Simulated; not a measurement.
The system is ZrS2.

```
CELL_PARAMETERS angstrom
3.69138 0.00000 0.00000
-1.84569 3.19683 0.00000
0.00000 0.00000 6.04108
ATOMIC_POSITIONS crystal
Zr 0.00000 0.00000 0.00000
S 0.33333 0.66667 0.23791
S 0.66667 0.33333 0.76209
```

The cell is a database's computed one.

Base run:

| Quantity | Value |
| --- | --- |
| Program | unnamed code |
| Functional | r2SCAN |
| Potentials or basis | all-electron LAPW, scalar-relativistic |
| Cutoff | 201 eV (chosen from the basis error) |
| Basis error allowed | 0.002 eV/atom |
| k mesh | 8 × 8 × 5 |
| Occupations | fermi-dirac, width 0.05 eV |
| Spin | no spin polarisation |

Its results: band gap on the k mesh 1.36 eV, indirect (least direct gap 1.95 eV); pressure 0.0 GPa; largest force 0.018 eV/Å.

**Question.** The run is repeated on the same cell with these changes: functional from r2SCAN to PBEsol. What comes out?

**Answer.** Band gap on the k mesh 0.98 eV, indirect (least direct gap 1.58 eV); pressure -2.5 GPa; largest force 0.150 eV/Å.

r2SCAN gives the wider gap, since meta-GGAs in the generalised Kohn-Sham scheme recover part of the derivative discontinuity.

Caveats: this functional lacks dispersion, which binds the layers, so the pressure and a relaxed spacing across them are unreliable (some runs).

Wall times with 3 atoms in the input: PBEsol band structure, 13 s; r2SCAN band structure, 14 s. They ran on 2 threads of Arm Neoverse V2. The times give a sense of scale, and aren't a controlled comparison. The hosts were shared, so the times are rough. The program was a development build.
